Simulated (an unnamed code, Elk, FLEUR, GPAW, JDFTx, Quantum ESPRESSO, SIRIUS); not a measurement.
## Ir: 8 runs at one level of theory

```
CELL_PARAMETERS angstrom
0.00000 1.91560 1.91560
1.91560 0.00000 1.91560
1.91560 1.91560 0.00000
ATOMIC_POSITIONS crystal
Ir 0.00000 0.00000 0.00000
```

Alike in all runs: task equation of state; functional LDA; k mesh 12 × 12 × 12; occupations fermi-dirac, width 0.05 eV; no spin polarisation; no spin-orbit coupling. LDA stands for any of its common fits.

```tsv
program and potentials	plane-wave cutoff (eV)	notes	equilibrium volume (Å³/atom)	bulk modulus (GPa)
Elk, all-electron APW+lo, large basis	-	-	13.83	405.6
JDFTx, PseudoDojo-SR-LDA-0.4.1-standard with smoothed tails	762	-	13.79	408.1
Quantum ESPRESSO, PseudoDojo 0.4.1 SR LDA standard	762	-	13.79	408.1
unnamed code, all-electron LAPW, scalar-relativistic	-	-	13.82	406.0
GPAW, the program's PAW data sets (release 1.2.1) made for this functional	600	-	13.75	405.7
GPAW, the program's PAW data sets (release 1.2.1) made for this functional, other valence	600	-	14.06	408.1
SIRIUS, all-electron FP-LAPW, apw+lo standard	-	-	13.82	405.5
FLEUR, all-electron, FLAPW	-	-	?	?
```

Q: Estimate from the other rows what the run with FLEUR, all-electron, FLAPW gave.

A: Equilibrium volume 13.82 Å³/atom; bulk modulus 406.9 GPa. The other rows, which needn't bracket it: equilibrium volume 13.75 to 14.06; bulk modulus 405.5 to 408.1.

Cost: LDA equation of state in Quantum ESPRESSO, 51 s on one thread. Time covers all that its run computed. The hosts were shared. The version of Quantum ESPRESSO was 7.5.
